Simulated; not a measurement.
## H interstitial in AlAs

Level of theory: DFT PBE, scalar-relativistic, plane waves, PAW. Run with 420 eV cutoff, 2×2×2 k-mesh, shifted by half a step, Gaussian smearing of 0.01 eV, collinear spin in charge 0 alone.

Host crystal, relaxed:

```
CELL_PARAMETERS angstrom
4.04165 0.00000 0.00000
-2.02083 3.50017 0.00000
0.00000 0.00000 6.64117
ATOMIC_POSITIONS crystal
Al 0.33333 0.66667 0.00070
Al 0.66667 0.33333 0.50070
As 0.33333 0.66667 0.37530
As 0.66667 0.33333 0.87530
```

Supercell of 48 atoms, rows in host cell vectors: 2 2 1; -2 0 1; 0 -2 1. Atoms relax at the host's cell, keeping the symmetry that the supercell leaves at the site. The cell is small, so energies carry finite-size errors of tenths of an eV. The host's Kohn–Sham gap is 1.70 eV. Atoms are taken from and returned to the elements' standard states. Charged cells are corrected for image charges with the computed static dielectric tensor (mean 11.5) and aligned with the host's potential at far atoms (alignment terms reach 0.04 eV). No band-filling term is added, and the Fermi level counts from the host's valence band top.

Defect: H interstitial set at (0.000, 0.000, 0.179) of the host cell. In charges +1, 0, -1 some atom moved by up to 1.8 Å, so the relaxed defect can differ in kind from the start. Before relaxation its nearest neighbours are 3 Al at 2.62 Å, 3 As at 2.67 Å, 3 As at 3.08 Å.

| charge | E_f at the valence band top (eV) | over the neutral state (eV) | moment (μB) | largest move (Å) | atoms near the site |
| --- | --- | --- | --- | --- | --- |
| +1 | 1.77 | -0.12 | 0.00 | 1.82 | 3 As at 2.28 Å, 3 Al at 2.48 Å |
| 0 | 1.89 | 0.00 | 1.00 | 0.86 | 3 Al at 2.26 Å, 3 As at 2.67 Å |
| -1 | 1.93 | 0.04 | 0.00 | 0.56 | 3 Al at 2.06 Å |

Among the charges computed the stable one is +1 at the valence band top, changing to -1 at 0.08 eV. Other sites of the defect weren't tried.

Run times: 7 of the runs behind this took 1.9 s to 7.9 min of wall time each (median 60 s), on 1 to 4 threads of Arm Neoverse N1 or virtual AMD Turin (Zen 5), where recorded. For example: PBE single point (48 atoms), 60 s on 4 threads; PBE relaxation (3 runs, 49 atoms), 1.9 to 7.9 min each on 4 threads. Launch command of the longest: `dft run input.yaml --threads 4 --pin off --max-ram 10240MiB --backend cpu --events-out ev --progress --plain --runs-dir out`. Each time covers all that its run computed. Some machines were shared with other jobs. The program was a development build.
